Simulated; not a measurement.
## Co: the effect of functional

Crystal: Co.

```xyz
2
Lattice="2.4386 0.0000 0.0000 -1.2193 2.1119 0.0000 0.0000 0.0000 3.9668" Properties=species:S:1:pos:R:3 pbc="T T T"
Co    1.2193    0.7040    2.9751
Co    0.0000    1.4079    0.9917
```

The cell isn't the ideal one: volume scaled by 0.96.

Alike in all runs:

* Program: an electronic-structure code
* Task: single point
* Potentials or basis: all-electron LAPW, scalar-relativistic
* Cutoff: 325 eV (chosen from the basis error)
* Basis error allowed: 0.001 eV/atom
* k mesh: 12 × 12 × 7
* Occupations: fermi-dirac, width 0.05 eV
* Spin: collinear spin, ferromagnetic start
* Starting moments: [2.0, 2.0] μB

| functional | pressure (GPa) | moment (μB) |
| --- | --- | --- |
| LDA | ? | ? |
| PBEsol | 3.4 | 3.09 |
| r2SCAN | 10.3 | 3.48 |

Q: What does the run with functional LDA give?

A: Pressure -5.9 GPa; moment 3.00 μB.

Time and hardware: 3 timed runs behind this (inputs of 2 atoms) needed 28 to 39 s of wall time each, on 2 threads of AMD EPYC 7R43 (Zen 3). The hosts were shared, and the program was a development build.
